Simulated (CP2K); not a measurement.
Crystal: CaGe2.

```
Ge Ca
1.0
     5.72759    0.00000    0.00000
     4.34799    3.72831    0.00000
     4.34799    1.60890    3.36329
Ge Ca
2 1
Direct
  0.20148 0.20148 0.20148
  0.79852 0.79852 0.79852
  0.00000 0.00000 0.00000
```

The cell comes from a database or a generator and needn't be the stable form of this composition.

Base run:

```yaml
Program: CP2K 2026.2
Functional: PBE
Potentials_or_basis: POTENTIAL_UZH Ge GTH-PBE-q4, Ca GTH-PBE-q10; TZVP-MOLOPT-PBE-GTH basis
Density_cutoff: 7483 eV
k_mesh: 8 × 8 × 8
Occupations: fermi-dirac, width 0.05 eV
Spin: no spin polarisation
```

Its results: band gap on the k mesh none (metal or under the smearing width); pressure 1.8 GPa; largest force 0.233 eV/Å.

**Question.** After a change of settings the same cell gave: band gap on the k mesh none (metal or under the smearing width); pressure 6.7 GPa; largest force 0.164 eV/Å. Which change was it?
A. potentials or basis from POTENTIAL_UZH Ge GTH-PBE-q4, Ca GTH-PBE-q10; TZVP-MOLOPT-PBE-GTH basis to POTENTIAL_UZH Ge GTH-PBE-q4, Ca GTH-PBE-q10; DZVP-MOLOPT-PBE-GTH basis; basis sets from Ge TZVP-MOLOPT-PBE-GTH-q4, Ca TZVP-MOLOPT-PBE-GTH-q10 to Ge DZVP-MOLOPT-PBE-GTH-q4, Ca DZVP-MOLOPT-PBE-GTH-q10
B. potentials or basis from POTENTIAL_UZH Ge GTH-PBE-q4, Ca GTH-PBE-q10; TZVP-MOLOPT-PBE-GTH basis to POTENTIAL_UZH Ge GTH-PBE-q4, Ca GTH-PBE-q10; TZV2P-MOLOPT-PBE-GTH basis; basis sets from Ge TZVP-MOLOPT-PBE-GTH-q4, Ca TZVP-MOLOPT-PBE-GTH-q10 to Ge TZV2P-MOLOPT-PBE-GTH-q4, Ca TZV2P-MOLOPT-PBE-GTH-q10
C. potentials or basis from POTENTIAL_UZH Ge GTH-PBE-q4, Ca GTH-PBE-q10; TZVP-MOLOPT-PBE-GTH basis to POTENTIAL_UZH Ge GTH-PBE-q4, Ca GTH-PBE-q10; ccGRB-D basis; basis sets from Ge TZVP-MOLOPT-PBE-GTH-q4, Ca TZVP-MOLOPT-PBE-GTH-q10 to Ge ccGRB-D-q4, Ca ccGRB-D-q10

**Answer.** C.

Caveats: the basis of atomic orbitals isn't converged, which shifts pressures, moduli and gaps.

Timing: 4 timed runs behind this (inputs of 3 atoms) needed 27 to 66 s of wall time each, on one thread of Arm Neoverse V2. Launch command: `OMP_NUM_THREADS=1 cp2k.psmp -i cage2_charges.inp -o cage2_charges.out`. The hosts were shared with other jobs, which can slow a run.
